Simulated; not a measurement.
**CaCd: computed properties**

Method: DFT PBE, scalar-relativistic, plane waves, PAW.

Plane waves to 420 eV, a k mesh through Γ of 12×12×12 on the computed 2-atom cell and Gaussian smearing (0.10 eV); no spin polarisation.

The structure is relaxed at this level of theory with its symmetry kept. Whether it is the stable form of this composition wasn't checked.

The structure is cubic, space group Pm-3m (No. 221). Conventional cell: a = 3.848 Å, b = 3.848 Å, c = 3.848 Å, α = 90.00°, β = 90.00°, γ = 90.00°. Ca (site symmetry m-3m) is surrounded by 8 Cd at 3.33 Å. Cd (site symmetry m-3m) has 8 Ca at 3.33 Å as nearest neighbours.

| Property | Result |
| --- | --- |
| Volume per atom | 192.3 bohr³ |
| Formation energy from the elements' standard states (uncorrected) | -0.364 eV/atom |
| Kohn–Sham band gap | none (metal) |
| Density of states at the Fermi level | 1.29 states/eV per cell |
| Bulk modulus | 31 GPa |
| Its pressure derivative | 4.2 |
| Bader charges (e) | Ca (1 in the cell) 1.24, Cd (1 in the cell) -1.24 |

Timing: 11 of the runs behind this needed 4 to 22 s of wall time each (median 4.4 s), on one thread of Arm Neoverse V1 (where recorded). Some hosts were shared, so the times are rough. The program was a development build.
